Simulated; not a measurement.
input.yaml

```yaml
crystal:
  lattice:
    - [3.940306356, 0.0, 0.0]
    - [0.0, 3.940306356, 0.0]
    - [0.0, 0.0, 3.940306356]
  atoms:
    - { symbol: Al, position: [0.0, 0.0, 0.0] }
    - { symbol: Pt, position: [0.0, 0.5, 0.5] }
    - { symbol: Pt, position: [0.5, 0.5, 0.0] }
    - { symbol: Pt, position: [0.5, 0.0, 0.5] }
basis:
  ecutwfc: 420
kpoints:
  mp_grid: { grid: [12, 12, 12] }
hamiltonian:
  xc: pbe
scf:
  occupations: { method: gaussian, width: 0.1 }
output:
  forces: true
  stress: true
  eigenvalues: true
```

Launched with
```bash
dft run input.yaml --threads 1 --pin off --max-ram 1331MiB --backend cpu --events-out ev --progress --plain --runs-dir out
```

The calculation used an electronic-structure code, DFT PBE, scalar-relativistic, plane waves, PAW.

From the run's log, abridged (final results; tables in files aren't shown):

```
SCF 1 converged in 6 iterations: F = -38109.268358 eV  dr2 = 2.57e-8
SCF converged after 6 iterations
Free energy (F): -38109.268358 eV
Harris-Foulkes:  -38109.268358 eV  (|F-HF|=9.87e-9)
Internal energy: -38109.250770 eV  (E = F + TS)
E sigma→0 (E₀):  -38109.259564 eV
Entropy (-TS):   -0.017588 eV (-4.397 meV/atom)
Fermi energy:    19.207010 eV
--- Per-component energies (eV) ---
  E_band       = -559.520293
  E_kinetic    = 1936.763618
  E_local      = -5699.881898  (includes V_loc(G=0)·N_el)
  E_nonlocal   = 606.290224
  E_hartree    = 2202.677102
  E_xc         = -826.770187
  E_vxc        = -939.798109  (∫ρ·V_xc dr)
  E_paw        = -28828.401824  (= ΣΔE_a)
  E_vpaw       = -868.238037  (= ΣTr[D̂ρ^β])
  E_aug_tail   = 0.000606  (compensation charges beyond the density's cutoff)
  E_ewald      = -7499.928410
  E_smearing   = -0.017588  (= −TS)
--- Forces (eV/Å), atoms counted from 1 ---
  atom   1  Al     0.00000000     0.00000000     0.00000000
  atom   2  Pt     0.00000000     0.00000000     0.00000000
  atom   3  Pt     0.00000000     0.00000000     0.00000000
  atom   4  Pt     0.00000000     0.00000000     0.00000000
--- Stress (GPa, compression-positive) ---
       -3.448912       0.000000       0.000000
        0.000000      -3.448912       0.000000
        0.000000       0.000000      -3.448912
  P = ⅓ Tr σ = -3.4489 GPa (-34.489 kbar)
--- Band table (eV; the first three rows and the last of 84) ---
  k-point 0: bands = ["-79.1294", "-79.0984", "-79.0984", "-33.4991", "-33.4991", "-33.4991", "-33.2995", "-33.2995", "-33.2995", "-33.1972", "-33.1972", "-33.1972", "8.9022", "12.2783", "13.5852", "13.5852", "13.5927", "13.5927", "13.5927", "16.8671", "16.8671", "16.8671", "18.3264", "18.3264", "19.3050", "19.4799", "19.4799", "19.4799", "19.7895", "19.7895", "19.7895", "24.9555", "26.1227", "26.1227", "28.1093"]
  k-point 1: bands = ["-79.1290", "-79.0989", "-79.0984", "-33.4962", "-33.4962", "-33.4942", "-33.3003", "-33.3003", "-33.2997", "-33.2026", "-33.1994", "-33.1994", "8.9866", "12.3344", "13.5680", "13.6176", "13.6330", "13.6330", "13.6598", "16.7906", "16.7906", "16.8250", "18.2123", "18.3284", "19.0461", "19.0461", "19.1727", "19.2269", "19.7897", "20.2898", "20.2898", "25.0115", "26.1038", "26.1224", "28.1726"]
  k-point 2: bands = ["-79.1276", "-79.1002", "-79.0984", "-33.4880", "-33.4880", "-33.4799", "-33.3027", "-33.3027", "-33.3003", "-33.2185", "-33.2053", "-33.2053", "9.2366", "12.4921", "13.5035", "13.6886", "13.7507", "13.7507", "13.8783", "16.5949", "16.5949", "16.7073", "17.8451", "18.3282", "18.5176", "18.5176", "18.5252", "19.0014", "19.7904", "21.0121", "21.0121", "24.5821", "26.1260", "26.7775", "28.1645"]
  k-point 83: bands = ["-79.1087", "-79.1087", "-79.1087", "-33.6101", "-33.4528", "-33.4528", "-33.4528", "-33.2272", "-33.2272", "-33.1950", "-33.1950", "-33.1950", "11.5940", "12.9009", "12.9009", "12.9009", "15.5204", "15.5204", "15.5204", "16.7960", "16.7960", "16.7960", "17.2264", "17.2264", "17.2264", "17.5023", "17.5023", "18.9469", "19.3432", "19.3432", "19.3432", "22.5810", "23.4771", "23.4771", "23.4771"]
```

The calculation finished and met its thresholds.

Spin–orbit coupling is left out, which can shift energies with elements as heavy as these.

Time and hardware: the PBE single point behind this (4 atoms in its input) took 13 s of wall time on one thread (processor not recorded). The program was a development build.
